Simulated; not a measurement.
## Band structure of Sr2NCl

```
CELL_PARAMETERS angstrom
1.94430 1.12254 6.96590
-1.94430 1.12254 6.96590
0.00000 -2.24508 6.96590
ATOMIC_POSITIONS crystal
Sr 0.23080 0.23080 0.23080
Sr 0.76920 0.76920 0.76920
N 0.50000 0.50000 0.50000
Cl 0.00000 0.00000 0.00000
```

Atoms are numbered in the order listed.

The conventional cell has a = 3.889 Å, b = 3.889 Å, c = 20.898 Å, α = 90.00°, β = 90.00°, γ = 120.00°. Sr (atom 1) is surrounded by 3 N at 2.61 Å. N (atom 3) is surrounded by 6 Sr at 2.61 Å. Around Cl (atom 4) lie 6 Sr at 3.10 Å.

The cell is COD entry 1528370, as deposited and not checked against the literature; nothing was relaxed.

The calculation used an electronic-structure code, DFT, PBE, all-electron LAPW, scalar-relativistic.

Numerical set-up: a Γ-centred 8×8×8 k mesh, Fermi–Dirac smearing of 0.01 eV, basis error target 1 meV/atom, no spin polarisation.

Points in fractions of the reciprocal vectors of this cell: Γ (0, 0, 0), T (0.5, 0.5, 0.5), H2 (0.816, 0.184, 0.5), H0 (0.5, -0.184, 0.184), L (0.5, 0, 0), S0 (0.342, -0.342, 0), S2 (0.658, 0, 0.342), F (0.5, 0, 0.5). The path joins them by straight lines in the order Γ–T–H2–H0–L–Γ–S0–S2–F; legs that retrace an earlier one aren't tabulated. Energies are in eV from the top of the valence band.

**Question.** Metal or insulator at this level of theory?

**Answer.** An insulator or semiconductor: gap 1.85 eV, direct at F (0.5, 0, 0.5).

**Question.** Tabulate bands 35 to 41, counted from the lowest band of the run, along the path.

**Answer.** 
```tsv
k (1/Å)	point	band 35	band 36	band 37	band 38	band 39	band 40	band 41
0.00	Γ	-3.92	-0.89	-0.17	-0.17	2.08	3.57	4.31
0.11		-3.92	-0.97	-0.18	-0.18	2.23	3.55	4.36
0.23		-3.91	-1.15	-0.22	-0.22	2.60	3.53	4.49
0.34		-3.90	-1.31	-0.25	-0.25	2.95	3.66	4.68
0.45	T	-3.90	-1.37	-0.27	-0.27	3.05	3.90	4.56
0.71		-3.97	-1.10	-0.31	-0.21	3.15	3.99	4.01
0.96		-4.16	-0.60	-0.50	-0.11	2.85	3.49	4.24
1.22		-4.48	-0.64	-0.33	-0.05	2.94	3.29	4.86
1.47	H2	-4.71	-0.48	-0.37	-0.05	3.54	3.63	4.66
1.55		-4.71	-0.46	-0.39	-0.05	3.55	3.72	4.54
1.63		-4.71	-0.44	-0.40	-0.05	3.55	3.77	4.48
1.71		-4.71	-0.46	-0.39	-0.05	3.55	3.72	4.54
1.79	H0	-4.71	-0.48	-0.37	-0.05	3.54	3.63	4.66
1.94		-4.72	-0.54	-0.31	-0.06	3.73	3.91	4.27
2.09		-4.53	-0.78	-0.16	-0.07	3.21	4.24	4.26
2.23		-4.30	-0.99	-0.08	-0.06	2.82	3.82	4.57
2.38	L	-4.21	-1.08	-0.06	-0.06	2.69	3.64	4.72
2.62		-4.17	-0.95	-0.18	-0.07	2.78	3.78	4.53
2.86		-4.07	-0.72	-0.50	-0.10	3.10	3.57	4.50
3.09		-3.96	-0.81	-0.42	-0.15	2.66	3.67	4.04
3.33	Γ	-3.92	-0.89	-0.17	-0.17	2.08	3.57	4.31
3.60		-3.99	-0.77	-0.49	-0.15	2.85	3.71	4.01
3.88		-4.20	-0.68	-0.50	-0.09	3.30	3.96	4.21
4.16		-4.56	-0.58	-0.32	-0.06	3.63	3.77	4.38
4.43	S0	-4.71	-0.44	-0.40	-0.05	3.55	3.77	4.48
4.51		-4.71	-0.44	-0.41	-0.06	3.60	3.75	4.46
4.59		-4.72	-0.43	-0.41	-0.06	3.64	3.72	4.47
4.66		-4.71	-0.44	-0.41	-0.06	3.60	3.75	4.46
4.74	S2	-4.71	-0.44	-0.40	-0.05	3.55	3.77	4.48
4.86		-4.67	-0.57	-0.30	-0.04	2.93	3.87	4.80
4.99		-4.45	-0.68	-0.17	-0.03	2.38	3.99	5.06
5.12		-4.29	-0.76	-0.05	-0.02	1.99	4.05	5.30
5.25	F	-4.23	-0.78	-0.02	0.00	1.85	4.05	5.31
```

The run behind this (4 atoms in its input) needed 76 s (wall time) on one thread (processor not recorded). The program was a development build.
